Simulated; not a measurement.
Geometry optimisation: input, command and trajectory.

```yaml
crystal:
  lattice:
    - [-1.9439822427, 1.9439822427, 4.2928521043]
    - [1.9439822427, -1.9439822427, 4.2928521043]
    - [1.9439822427, 1.9439822427, -4.2928521043]
  atoms:
    - { symbol: Al, position: [0.5, 0.5, 0.0] }
    - { symbol: Al, position: [0.75, 0.25, 0.5] }
    - { symbol: Al, position: [0.25, 0.75, 0.5] }
    - { symbol: V, position: [0.0, 0.0, 0.0] }
basis:
  ecutwfc: 420
kpoints:
  mp_grid: { grid: [16, 16, 16] }
hamiltonian:
  xc: pbe
scf:
  occupations: { method: gaussian, width: 0.1 }
output:
  forces: true
  stress: true
  eigenvalues: true
relax:
  adjacent_minimum: "off"
  f_tol: 0.01
  max_steps: 30
  cell: { stress_tol: 0.1, fix: [volume] }
```

```bash
dft run input.yaml --threads 1 --pin off --max-ram 2560MiB --backend cpu --events-out ev --progress --plain --runs-dir out
```

These are results of an electronic-structure code, DFT PBE, scalar-relativistic, plane waves, PAW, not measurements.

The volume is held at 1.1 times that of the relaxed cell.

Of 3 frames 3 are shown, positions in Å and forces in eV/Å; the SCF threshold varies from step to step. Steps run on the plane waves of an earlier cell, with a Pulay correction in the pressure. The basis is chosen afresh for the last frame, the zero of the energies, and at times for earlier ones too; energy and pressure step there, also at an unchanged geometry.

```xyz
4
Lattice="-1.9440 1.9440 4.2929 1.9440 -1.9440 4.2929 1.9440 1.9440 -4.2929" Properties=species:S:1:pos:R:3:forces:R:3 pbc="T T T" step=1 free_energy_over_end_meV_per_atom=0.01 pressure_GPa=-9.44
Al    0.0000    0.0000    4.2929    0.0000    0.0000    0.0000
Al    0.0000    1.9440    2.1464    0.0000    0.0000    0.0000
Al    1.9440    0.0000    2.1464    0.0000    0.0000    0.0000
V     0.0000    0.0000    0.0000    0.0000    0.0000    0.0000
4
Lattice="-1.9427 1.9427 4.2986 1.9427 -1.9427 4.2986 1.9427 1.9427 -4.2986" Properties=species:S:1:pos:R:3:forces:R:3 pbc="T T T" step=2 free_energy_over_end_meV_per_atom=0.00 pressure_GPa=-9.43
Al    0.0000    0.0000    4.2986    0.0000    0.0000    0.0000
Al    0.0000    1.9427    2.1493    0.0000    0.0000    0.0000
Al    1.9427    0.0000    2.1493    0.0000    0.0000    0.0000
V     0.0000    0.0000    0.0000    0.0000    0.0000    0.0000
4
Lattice="-1.9427 1.9427 4.2986 1.9427 -1.9427 4.2986 1.9427 1.9427 -4.2986" Properties=species:S:1:pos:R:3:forces:R:3 pbc="T T T" step=3 free_energy_over_end_meV_per_atom=0.00 pressure_GPa=-9.43
Al    0.0000    0.0000    4.2986    0.0000    0.0000    0.0000
Al    0.0000    1.9427    2.1493    0.0000    0.0000    0.0000
Al    1.9427    0.0000    2.1493    0.0000    0.0000    0.0000
V     0.0000    0.0000    0.0000    0.0000    0.0000    0.0000
```

The run took 56 s on 1 thread of Arm Neoverse V2, on a shared host, peak memory 0.6 GiB.